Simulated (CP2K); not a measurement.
Runs of CP2K 2026.2 on TiZn3. The structure is cubic, space group Pm-3m (No. 221). The conventional cell has a = 3.881 Å, b = 3.881 Å, c = 3.881 Å, α = 90.00°, β = 90.00°, γ = 90.00°. Zn (site symmetry 4/mmm) has 8 Zn at 2.74 Å and 4 Ti at 2.74 Å as nearest neighbours. Around Ti (site symmetry m-3m) lie 12 Zn at 2.74 Å. The cell comes from a database or a generator and needn't be the stable form of this composition.

```tsv
task	level	potentials or basis	cell	k mesh	smearing	NGRIDS	points a segment of the path (NPOINTS)	bands added on the path	CUTOFF of the grids	gap on the mesh (eV)	pressure (GPa)
band structure	PBEsol	POTENTIAL_UZH Zn GTH-PBE-q12, Ti GTH-PBE-q12; TZVP-MOLOPT-PBE-GTH basis	as given	5 × 5 × 5	fermi-dirac 0.05 eV	5	10	6	450 Ry	none	-1.4
single point	PBEsol	POTENTIAL_UZH Zn GTH-PBE-q12, Ti GTH-PBE-q12; TZVP-MOLOPT-PBE-GTH basis	volume scaled by 1.25	7 × 7 × 7	methfessel-paxton 0.1 eV	5	-	-	450 Ry	none	-15.6
band structure	r2SCAN	POTENTIAL_UZH Zn GTH-SCAN-q12, Ti GTH-SCAN-q12; TZVP-MOLOPT-SCAN-GTH basis	as given	5 × 5 × 5	fermi-dirac 0.05 eV	4	10	6	675 Ry	none	-0.6
band structure	LDA	GTH_POTENTIALS Zn GTH-PADE-q12, Ti GTH-PADE-q12; TZVP-MOLOPT-PBE-GTH basis	as given	5 × 5 × 5	fermi-dirac 0.05 eV	4	6	4	450 Ry	none	(a)
```

Alike in all rows: no spin polarisation.

Question: Fill in the values left out.

Answer: (a) -5.8.

Caveats: the basis of atomic orbitals isn't converged, which shifts pressures, moduli and gaps; the potentials were made for another functional, which shifts forces and pressure (some runs); so large a pressure means that the cell lies far from this level's equilibrium, or that cutoff or potentials fall short (some runs).

A gap of «none» marks a metal or a gap under the smearing width.

Wall time of the runs with 4 atoms in the input: LDA band structure, 1.8 min; PBEsol band structure, 1.9 min; PBEsol single point, 2.2 min; r2SCAN band structure, 5.9 min. They ran on one thread of Arm Neoverse V2. Launch command of the longest: `OMP_NUM_THREADS=1 cp2k.psmp -i tizn3_bands.inp -o tizn3_bands.out`. This isn't a like-for-like benchmark. The hosts were shared with other jobs, which can slow a run.
